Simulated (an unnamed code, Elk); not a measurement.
Core levels of Hg

```
Hg
1.0
     2.23398   -2.04586    0.00000
     2.23398    2.04586    0.00000
    -0.34874    0.00000    3.03980
Hg
1
Direct
  0.50000 0.50000 0.50000
```

Structure from Materials Project entry mp-1184569 (possibly hypothetical), not relaxed further.

These are results of DFT, PBE, all-electron APW+lo, Dirac cores, scalar-relativistic bands (Elk 11.2.3 with local patches), not measurements.

Numerical set-up: a Γ-centred 10×10×9 k mesh, Fermi–Dirac smearing of 0.0272 eV, R·Kmax = 8 on the mean sphere radius, lmax = 10, no spin polarisation; the unnamed code's LAPW agrees with Elk's plain run of this crystal in finding no gap (where the two part, Elk's levels and gaps are left out).

Levels are Kohn–Sham eigenvalues in eV below the Fermi level. Cores are solved by the Dirac equation on point nuclei, without Breit or QED terms; the bands are scalar-relativistic. These are initial-state values: measured binding energies are usually larger (except deep s levels of the heaviest atoms), while splittings and shifts carry over better.

Hg (sphere radius 2.64 bohr, 78.53 e inside): 1s 83046.7, 2s 14704.1, 2p1/2 14105.1, 2p3/2 12156.9, 3s 3486.9, 3p1/2 3217.7, 3p3/2 2786.1, 3d3/2 2341.6, 3d5/2 2249.2, 4s 764.49, 4p1/2 649.15, 4p3/2 544.94, 4d3/2 356.76, 4d5/2 337.33, 4f5/2 95.18, 4f7/2 90.98, 5s 114.86

Problem. What are the spin–orbit splittings of the core shells of Hg?

Solution. 2p 1948.2 eV, 3p 431.6 eV, 3d 92.4 eV, 4p 104.2 eV, 4d 19.4 eV, 4f 4.2 eV.

Wall times: unnamed code, 30 s, on one thread (processor not recorded). The unnamed code was a development build.
